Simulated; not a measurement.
Crystal: TiNCl.

```
Ti Cl N
1.0
     3.25800    0.00000    0.00000
     0.00000    3.93700    0.00000
     0.00000    0.00000    7.80300
Ti Cl N
2 2 2
Direct
  0.50000 0.00000 0.90000
  0.00000 0.50000 0.10000
  0.00000 0.00000 0.67000
  0.50000 0.50000 0.33000
  0.00000 0.00000 0.05000
  0.50000 0.50000 0.95000
```

Base run:

```yaml
Program: an electronic-structure code
Functional: PBEsol
Potentials_or_basis: all-electron LAPW, scalar-relativistic
Cutoff: 343 eV (chosen from the basis error)
Basis_error_allowed: 0.002 eV/atom
k_mesh: 8 × 7 × 4
Occupations: fermi-dirac, width 0.05 eV
Spin: no spin polarisation
```

Its results: band gap on the k mesh 0.56 eV, direct; pressure -1.6 GPa; largest force 0.676 eV/Å.

Question: The run is repeated on the same cell with these changes: functional from PBEsol to LDA. What comes out?

Answer: Band gap on the k mesh 0.53 eV, direct; pressure -5.1 GPa; largest force 0.793 eV/Å.

LDA binds more tightly than PBEsol, so the same cell stands under less pressure.

Wall time of the runs with 6 atoms in the input: LDA band structure, 28 s; PBEsol band structure, 32 s. They ran on 4 threads of Intel Xeon Platinum 8488C (Sapphire Rapids). This isn't a like-for-like benchmark. The hosts were shared, and the program was a development build.
